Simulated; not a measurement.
**Sr₂SnO₄: Coordination and ¹⁷O quadrupole coupling**

Cell: a computed structure from the Materials Project (it need not be an observed phase).

```
CELL_PARAMETERS angstrom
2.86198 -6.28357 0.00000
2.86198 6.28357 0.00000
0.00000 0.00000 5.81374
ATOMIC_POSITIONS crystal
Sr 0.85310 0.14690 0.51217
Sr 0.14690 0.85310 0.48783
Sr 0.64690 0.35310 0.01217
Sr 0.35310 0.64690 0.98783
Sn 0.50000 0.50000 0.50000
Sn 0.00000 0.00000 0.00000
O 0.66273 0.33727 0.45286
O 0.33727 0.66273 0.54714
O 0.83727 0.16273 0.95286
O 0.16273 0.83727 0.04714
O 0.26695 0.23305 0.75000
O 0.23305 0.26695 0.25000
O 0.76695 0.73305 0.75000
O 0.73305 0.76695 0.25000
```

Sites (sets of like atoms) are named by element and the number of their first atom in this list.

The numbers come from a DFT calculation (PBE, plane waves and PAW, scalar-relativistic, 420 eV cutoff, Γ-centred 4×4×4 k-points, Fermi–Dirac smearing 0.02 eV).

Q(¹⁷O) = -25.58 mb.

Task: Rank these O sites by |C_Q|, smallest first.
A. O7: 1 Sn at 2.06 Å, 1 Sr at 2.42 Å; also 4 Sr at 2.57–3.26 Å
B. O11: 2 Sn at 2.05 Å, angle 168°; also 4 Sr at 2.65–2.86 Å

Result: A (3.22 MHz, η = 0.24), B (5.17 MHz, η = 0.10).

At O7 V_zz points along the shorter of its two bonds, to Sn (within 2°). At O11 V_zz points along the line of its two bonds (within 3°). Like point charges on the first shell alone (each adding as 1/d³) would give the same order.

The largest force is 0.3 eV/Å, so the atoms aren't at the calculated equilibrium and relaxing them would move these values. Without spin–orbit coupling (the program notes it for Sn and Sr) the gradients can shift by some per cent, and by up to a factor of two, as the program warns.

The run behind this (14 atoms in its input) took 25 s of wall time on one thread of Arm Neoverse V2. Command: `dft run input.yaml --threads 1 --pin off --max-ram 2560MiB --backend cpu --events-out ev --progress --plain --runs-dir out`. The host was shared, so the time is rough. The program was a development build.
